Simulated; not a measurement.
## AcClO: all-electron results

```yaml
crystal:
  lattice:
    - [4.25000, 0.00000, 0.00000]
    - [0.00000, 4.25000, 0.00000]
    - [0.00000, 0.00000, 7.08000]
  atoms:
    - { symbol: Ac, position: [0.00000, 0.50000, 0.18000] }
    - { symbol: Ac, position: [0.50000, 0.00000, 0.82000] }
    - { symbol: Cl, position: [0.00000, 0.50000, 0.64000] }
    - { symbol: Cl, position: [0.50000, 0.00000, 0.36000] }
    - { symbol: O, position: [0.00000, 0.00000, 0.00000] }
    - { symbol: O, position: [0.50000, 0.50000, 0.00000] }
```

Atoms are numbered in the order listed.

The cell is COD entry 2310014, as deposited and not checked against the literature; nothing was relaxed. It is an old determination, and later ones may differ.

Spin–orbit coupling is left out, though it moves levels of the heavy atoms by tenths of an eV or more.

Theory: DFT, PBE, all-electron LAPW, scalar-relativistic.

Settings: a Γ-centred 6×6×4 k mesh, Fermi–Dirac smearing of 0.01 eV, basis error target 1 meV/atom, no spin polarisation.

| Quantity | Value |
| --- | --- |
| Smallest direct gap on the path | 4.27 eV |
| Band gap | 4.23 eV, indirect from the line A (0.5, 0.5, 0.5)–Z (0, 0, 0.5) to Γ (the direct gap is only 0.04 eV larger) |
| Largest force | 0.301 eV/Å on Cl3 |
| Volume per atom | 21.31 Å³ |

**Question.** Predict this quantity. Pressure at this cell.

**Answer.** 1.41 GPa.

**Question.** Predict this quantity. Stress xx, yy, zz (compression positive).

**Answer.** 1.37, 1.37, 1.50 GPa.

**Question.** Give the computed value. Löwdin charges (with 0.08 e of the cell spilling out of the atomic basis, so their sizes and signs hang on that basis).

**Answer.** Ac1 0.60, Cl3 -0.13, O5 -0.43 e.

Cost: the run behind this (6 atoms in its input) took 2.1 min (wall time) on 2 threads (processor not recorded). The program was a development build.
